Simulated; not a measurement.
**What moves the field gradients of K2SnH6O6?**

Cell of run 1: a Materials Project structure (computed, not necessarily an observed phase), taken as it stands.

Space group R-3:H (No. 148); a = 6.6802, c = 12.6936 Å, γ = 120.00°.

| site | Wyckoff | site symmetry | x | y | z |
| --- | --- | --- | --- | --- | --- |
| K | 6c | 3. | 0.0000 | 0.0000 | 0.2908 |
| Sn | 3a | -3. | 0.0000 | 0.0000 | 0.0000 |
| H | 18f | 1 | 0.3399 | 0.2295 | 0.4710 |
| O | 18f | 1 | 0.3743 | 0.1278 | 0.4272 |

One atom of each set is listed; the run and its k-mesh use a cell of 15 atoms with edges of 5.73, 5.73, 5.73 Å.

All runs are DFT with the program (plane waves and PAW, scalar-relativistic unless spin–orbit coupling is named, Γ-centred meshes, Fermi–Dirac smearing where given) in this cell.

Run 1: PBE, atoms as given; 420 eV, 4×4×4 k-points, smearing 0.02 eV.
Run 2: r2SCAN, atoms as given; 500 eV, 4×4×4 k-points, smearing 0.02 eV.
Run 3: PBE, gradients read without the response of the cores, atoms as given; 420 eV, 4×4×4 k-points, smearing 0.02 eV.

(1) What does each run give, and what moves the gradients most?

## Answers

(1) 

| run | Sn V_zz (η) | H V_zz (η) | O V_zz (η) |
| --- | --- | --- | --- |
| 1 | -2.41 (0.00) | 3.39 (0.04) | 10.39 (0.94) |
| 2 | -2.10 (0.00) | 3.30 (0.04) | 10.80 (0.90) |
| 3 | -2.21 (0.00) | 3.39 (0.04) | 10.68 (0.94) |

V_zz in 10²¹ V/m²; 3 of the 4 sets of like atoms are followed. Against run 1, the gradient tensors on these sites move by at most 0.49 in run 2 (O), 0.29 in run 3 (O). Taken one at a time, the functional (r2SCAN with its higher cutoff) moves the tensors on these sites by up to 0.49 (largest principal value of the change, on O), the response of the cores by 0.29 (O).

Without spin–orbit coupling (the program notes it for Sn) the gradients can shift by some per cent, and by up to a factor of two, as the program warns. With these PAW files V_zz is typically within 2 to 3 % of all-electron values, but misses above 10 % occur on Sn. In run 2 the atoms aren't at the calculated equilibrium (largest force 0.55 eV/Å).

Timing: 3 timed runs behind this (inputs of 15 atoms) needed 7.5 to 17 s of wall time each, on one thread of Intel Xeon Platinum 8488C (Sapphire Rapids). Launch command: `dft run input.yaml --threads 1 --pin off --max-ram 2560MiB --backend cpu --events-out ev --progress --plain --runs-dir out`. The hosts were shared, and the program was a development build.
